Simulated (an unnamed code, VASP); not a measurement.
## LiO: VASP beside the unnamed code

```
Li O
1.0
     3.15938    0.00000    0.00000
    -1.57969    2.73610    0.00000
     0.00000    0.00000    7.68889
Li O
4 4
Direct
  0.00000 0.00000 0.00000
  0.00000 0.00000 0.50000
  0.33333 0.66667 0.25000
  0.66667 0.33333 0.75000
  0.33333 0.66667 0.64969
  0.66667 0.33333 0.14969
  0.66667 0.33333 0.35031
  0.33333 0.66667 0.85031
```

The cell comes from a database or a generator and needn't be the stable form of this composition.

Alike in both runs: functional PBE; k mesh 6 × 6 × 2; occupations gaussian, width 0.1 eV; no spin polarisation.

The unnamed code relaxed the structure, and its values are those at the end. VASP's run is a single point on that final structure, the one shown.

|  | VASP | unnamed code |
| --- | --- | --- |
| version | VASP 6.6.1 | unnamed code |
| potentials or method | VASP PAW PBE potentials, release 64 (Li_sv, O) | scalar-relativistic, plane waves, PAW |
| plane-wave cutoff (eV) | 520 | 420 |
| valence electrons in the cell | 36 | 36 |

|  | VASP | unnamed code | unnamed code less VASP |
| --- | --- | --- | --- |
| gap on the k mesh at the Fermi level (eV) | 2.10 | 2.12 | +0.024 |
| least direct gap on the mesh (eV) | 2.10 | 2.12 | +0.023 |
| rms of the force components (eV/Å) | 0.056 | 0.002 | -0.0545 |

The unnamed code warned: «structure_snapped_to_symmetry».

 PBE gaps usually lie below the measured ones, often by a third to a half. A k mesh can miss the band edges.
